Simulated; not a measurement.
# MgS: the effect of functional

The system is MgS.

```xyz
4
Lattice="4.0075 0.0000 0.0000 -2.0038 3.4706 0.0000 0.0000 0.0000 6.3891" Properties=species:S:1:pos:R:3 pbc="T T T"
S     2.0038    1.1569    5.6176
S     0.0000    2.3138    2.4230
Mg    0.0000    2.3138    6.3620
Mg    2.0038    1.1569    3.1674
```

The cell comes from a database or a generator and needn't be the stable form of this composition.

The cell isn't the ideal one: volume scaled by 0.98.

Alike in all runs:

- Program: an electronic-structure code
- Task: single point
- Potentials or basis: all-electron LAPW, scalar-relativistic
- Basis error allowed: 0.002 eV/atom
- k mesh: 8 × 8 × 4
- Occupations: fermi-dirac, width 0.05 eV
- Spin: no spin polarisation

One run gave: gap on the mesh 4.22 eV; pressure 1.3 GPa; largest force 0.05 eV/Å. Which functional did it use?
A. r2SCAN
B. PBEsol
C. LDA

A.

```csv
functional,cutoff,gap on the mesh (eV),pressure (GPa),largest force (eV/Å)
LDA,195 eV (chosen from the basis error),3.25,-0.9,0.05
PBEsol,194 eV (chosen from the basis error),3.37,0.9,0.04
r2SCAN,194 eV (chosen from the basis error),4.22,1.3,0.05
```

Wall time of the runs with 4 atoms in the input: LDA single point, 7.2 s on 2 threads of Arm Neoverse V2; r2SCAN single point, 8.8 s on 2 threads of Arm Neoverse V2; PBEsol single point, 9.9 s on 2 threads of Arm Neoverse V1. Each time covers all that its run computed. The hosts were shared, so the times are rough. The program was a development build.
